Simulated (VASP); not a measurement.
# Eu2O3: relaxation of cell and atoms with PBE

The system is Eu2O3.

```
Eu O
1.0
     3.78830    0.00000    0.00000
    -1.89415    3.28076    0.00000
     0.00000    0.00000    5.82084
Eu O
2 3
Direct
  0.33333 0.66667 0.24244
  0.66667 0.33333 0.75756
  0.33333 0.66667 0.65110
  0.66667 0.33333 0.34890
  0.00000 0.00000 0.00000
```

Measurements of this composition are mostly on another form, of space group No. 206.

```yaml
Program: VASP 6.6.1
Task: relaxation of cell and atoms
Functional: PBE
Potentials_or_basis: VASP PAW PBE potentials, release 64 (Eu, O)
Cutoff: 600 eV
k_mesh: 6 × 6 × 4
Occupations: fermi-dirac, width 0.05 eV
Spin: collinear spin, ferromagnetic start
Starting_moments: "[7.0, 7.0, 0.0, 0.0, 0.0] μB"
Further_INCAR_settings: ALGO = Normal; EDIFF = 1e-06; IBRION = 2; EDIFFG = -0.005; NSW = 60; ISIF = 3
```

The relaxed volume is 14.72 Å³/atom. The relaxed cell is a = 3.781 Å, b = 3.781 Å, c = 5.946 Å, α = 90.00°, β = 90.00°, γ = 120.00°, the space group after relaxing (to 0.05 Å) is P-3m1 (No. 164) and the energy gained by relaxing is 2.4 meV/atom. The ionic steps are 16 and the pressure after relaxing is 0.0 GPa. The largest force after relaxing is 0.004 eV/Å and the band gap on the k mesh is none (metal or under the smearing width). The net moment is 12.00 μB per cell, the site moments are Eu +6.05; O -0.14, -0.19 μB and the valence electrons inside the program's atomic spheres are Eu 14.61; O 5.03, 4.92.

Forces in eV/Å, atoms in the order of the input:
```
Eu   0.000  0.000  0.004
Eu   0.000  0.000 -0.004
O    0.000  0.000 -0.002
O    0.000  0.000  0.002
O    0.000  0.000  0.000
```

Step by step:
```csv
step,energy change (eV),largest force (eV/Å),pressure (GPa),volume (Å³)
1,0.0000,0.0988,1.25,72.34
2,-0.0063,0.1129,-0.32,73.53
3,-0.0062,0.1137,-0.51,73.58
4,-0.0095,0.0752,-0.40,73.72
5,-0.0099,0.1001,-0.32,73.80
6,-0.0114,0.0591,0.17,73.48
7,-0.0114,0.0439,0.47,73.35
8,-0.0114,0.0520,0.35,73.40
9,-0.0117,0.0608,-0.22,73.64
10,-0.0118,0.0263,0.02,73.55
11,-0.0119,0.0157,0.09,73.59
12,-0.0118,0.0310,-0.09,73.69
13,-0.0119,0.0162,-0.20,73.63
14,-0.0119,0.0006,-0.10,73.61
15,-0.0119,0.0043,-0.04,73.60
16,-0.0119,0.0039,0.01,73.61
```

Final structure:
```yaml
crystal:
  lattice:
    - [3.78074, 0.00000, 0.00000]
    - [-1.89037, 3.27421, 0.00000]
    - [0.00000, 0.00000, 5.94603]
  atoms:
    - { symbol: Eu, position: [0.33333, 0.66667, 0.24503] }
    - { symbol: Eu, position: [0.66667, 0.33333, 0.75497] }
    - { symbol: O, position: [0.33333, 0.66667, 0.64799] }
    - { symbol: O, position: [0.66667, 0.33333, 0.35201] }
    - { symbol: O, position: [0.00000, 0.00000, 0.00000] }
```

Levels at points of the mesh, in eV from the Fermi level:
Spin up:
```
           k point  band 29  band 30  band 31  band 32  band 33  band 34  band 35  band 36
(0.00, 0.00, 0.00)    -0.36    -0.22    -0.04     0.20     0.20     0.28     3.76     4.43
(0.50, 0.00, 0.00)    -0.34    -0.27    -0.16    -0.04     0.08     0.29     3.80     5.26
(0.00, 0.00, 0.50)    -0.33    -0.29    -0.13     0.17     0.17     0.19     5.01     5.01
(0.50, 0.00, 0.50)    -0.38    -0.34    -0.11    -0.06    -0.02     0.15     4.88     4.89
```
Spin down:
| k point | band 18 | band 19 | band 20 | band 21 | band 22 | band 23 |
| --- | --- | --- | --- | --- | --- | --- |
| (0.00, 0.00, 0.00) | -1.46 | -1.46 | -1.10 | 3.52 | 3.95 | 3.97 |
| (0.50, 0.00, 0.00) | -1.69 | -1.62 | -1.42 | 3.42 | 3.81 | 3.96 |
| (0.00, 0.00, 0.50) | -2.00 | -1.46 | -1.46 | 3.75 | 3.80 | 3.96 |
| (0.50, 0.00, 0.50) | -1.86 | -1.51 | -1.19 | 3.60 | 3.72 | 3.99 |

Run time: 28 min on 1 thread of AMD EPYC 9R45 (Zen 5), on a shared host, peak memory 0.34 GiB.

Caveat: spin-orbit coupling is left out, which moves the levels of the heavy elements; without U or exact exchange the f levels are misplaced, which can close gaps and shift moments and volumes. The state reached can hang on the start; a lower one may exist.
